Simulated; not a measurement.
**Band structure of Ba**

```
Ba
1.0
     2.31308   -4.01116    0.00000
     2.31308    4.01116    0.00000
     0.00000    0.00000    7.29468
Ba
2
Cartesian
  2.3131 -1.3405 1.8237
  2.3131 1.3405 5.4710
```

Atom numbers follow the list: Ba1, Ba2.

Conventional cell: a = 4.626 Å, b = 8.022 Å, c = 7.295 Å, α = 90.00°, β = 90.00°, γ = 90.00°.

The cell is the one relaxed in the Materials Project (mp-56), not relaxed further here; entries there can be hypothetical.

No spin–orbit coupling, which matters for the heavy atoms here.

Level of theory: DFT, r2SCAN, all-electron LAPW, scalar-relativistic.

Numerical set-up: a Γ-centred 9×9×5 k mesh, Fermi–Dirac smearing of 0.05 eV, basis error target 0.5 meV/atom, no spin polarisation.

Points in fractions of the reciprocal vectors of this cell: Γ (0, 0, 0), Y (-0.5, 0.5, 0), C0 (-0.333, 0.667, 0), Σ0 (0.333, 0.333, 0), Z (0, 0, 0.5), A0 (0.333, 0.333, 0.5), E0 (-0.333, 0.667, 0.5), T (-0.5, 0.5, 0.5). The path joins them by straight lines in the order Γ–Y–C0–Σ0–Γ–Z–A0–E0–T; legs that retrace an earlier one aren't tabulated. Energies are in eV from the Fermi level.

(1) Metal or insulator at this level of theory?

(2) Tabulate bands 16 to 22, counted from the lowest band of the run, along the path.

Answers

(1) No gap opens: metallic or semimetallic.

(2) 
```
k (1/Å)  point  band 16  band 17  band 18  band 19  band 20  band 21  band 22
   0.00      Γ   -14.63   -14.63   -14.62    -2.88    -0.88     0.95     1.84
   0.11          -14.64   -14.63   -14.62    -2.80    -0.81     0.88     1.61
   0.22          -14.68   -14.64   -14.63    -2.58    -0.60     0.70     1.24
   0.34          -14.72   -14.64   -14.64    -2.24    -0.33     0.47     0.88
   0.45          -14.74   -14.66   -14.65    -1.82    -0.14     0.23     0.63
   0.56          -14.76   -14.69   -14.66    -1.36    -0.15     0.03     0.48
   0.67          -14.77   -14.71   -14.67    -0.95    -0.28    -0.10     0.38
   0.78      Y   -14.77   -14.72   -14.67    -0.75    -0.39    -0.14     0.34
   0.85          -14.77   -14.72   -14.67    -0.72    -0.36    -0.14     0.33
   0.91          -14.78   -14.73   -14.69    -0.66    -0.30    -0.13     0.30
   0.98          -14.80   -14.73   -14.70    -0.55    -0.20    -0.11     0.26
   1.04          -14.81   -14.74   -14.72    -0.42    -0.09    -0.08     0.21
   1.11          -14.82   -14.75   -14.75    -0.27    -0.07     0.03     0.15
   1.17          -14.80   -14.77   -14.77    -0.13    -0.06     0.08     0.10
   1.24     C0   -14.79   -14.78   -14.77    -0.06    -0.01    -0.01     0.11
   1.37          -14.82   -14.75   -14.75    -0.27    -0.07     0.02     0.15
   1.49          -14.80   -14.73   -14.70    -0.55    -0.20    -0.10     0.27
   1.62          -14.77   -14.72   -14.67    -0.72    -0.36    -0.13     0.34
   1.75          -14.77   -14.72   -14.67    -0.72    -0.36    -0.13     0.34
   1.88          -14.80   -14.73   -14.70    -0.55    -0.20    -0.10     0.27
   2.01          -14.82   -14.75   -14.75    -0.27    -0.07     0.02     0.15
   2.14     Σ0   -14.79   -14.78   -14.77    -0.06    -0.01    -0.01     0.11
   2.27          -14.82   -14.75   -14.75    -0.36    -0.05     0.11     0.16
   2.40          -14.78   -14.72   -14.71    -0.90     0.01     0.19     0.23
   2.53          -14.74   -14.69   -14.68    -1.49     0.13     0.15     0.39
   2.66          -14.71   -14.66   -14.65    -2.04    -0.17     0.38     0.71
   2.79          -14.68   -14.64   -14.63    -2.49    -0.52     0.64     1.12
   2.92          -14.65   -14.63   -14.62    -2.78    -0.78     0.86     1.56
   3.05      Γ   -14.63   -14.63   -14.62    -2.88    -0.88     0.95     1.84
   3.11          -14.63   -14.63   -14.63    -2.86    -0.90     0.93     1.83
   3.17          -14.64   -14.63   -14.63    -2.79    -0.96     0.90     1.80
   3.23          -14.67   -14.64   -14.64    -2.68    -1.07     0.87     1.77
   3.29          -14.68   -14.64   -14.64    -2.52    -1.22     0.87     1.69
   3.35          -14.67   -14.65   -14.65    -2.34    -1.42     0.92     1.50
   3.41          -14.67   -14.65   -14.65    -2.12    -1.65     1.02     1.32
   3.48      Z   -14.66   -14.66   -14.66    -1.89    -1.89     1.16     1.16
   3.61          -14.67   -14.66   -14.66    -1.80    -1.80     1.09     1.09
   3.73          -14.70   -14.68   -14.68    -1.56    -1.56     0.91     0.91
   3.86          -14.72   -14.69   -14.69    -1.21    -1.21     0.71     0.71
   3.99          -14.75   -14.69   -14.69    -0.84    -0.84     0.58     0.58
   4.12          -14.78   -14.69   -14.69    -0.50    -0.50     0.53     0.53
   4.25          -14.82   -14.69   -14.69    -0.18    -0.18     0.47     0.47
   4.38     A0   -14.84   -14.69   -14.69     0.14     0.14     0.20     0.20
   4.51          -14.82   -14.69   -14.69    -0.21    -0.21     0.57     0.57
   4.64          -14.77   -14.69   -14.69    -0.52    -0.52     0.61     0.61
   4.77          -14.73   -14.71   -14.71    -0.71    -0.71     0.53     0.53
   4.90          -14.73   -14.71   -14.71    -0.71    -0.71     0.53     0.53
   5.03          -14.77   -14.69   -14.69    -0.52    -0.52     0.61     0.61
   5.16          -14.82   -14.69   -14.69    -0.21    -0.21     0.57     0.57
   5.29     E0   -14.84   -14.69   -14.69     0.14     0.14     0.20     0.20
   5.35          -14.83   -14.69   -14.69    -0.02    -0.02     0.37     0.37
   5.41          -14.82   -14.69   -14.69    -0.20    -0.20     0.57     0.57
   5.48          -14.80   -14.69   -14.69    -0.37    -0.37     0.65     0.65
   5.54          -14.77   -14.69   -14.69    -0.52    -0.52     0.60     0.60
   5.61          -14.75   -14.70   -14.70    -0.63    -0.63     0.55     0.55
   5.67          -14.73   -14.71   -14.71    -0.71    -0.71     0.52     0.52
   5.74      T   -14.72   -14.72   -14.72    -0.73    -0.73     0.51     0.51
```

Cost: the run behind this (2 atoms in its input) took 22 s of wall time on one thread (processor not recorded). Launch command: `dft run input.yaml --threads 1 --pin off --max-ram 2048MiB --backend cpu --events-out ev --progress --plain --runs-dir out`. The program was a development build.
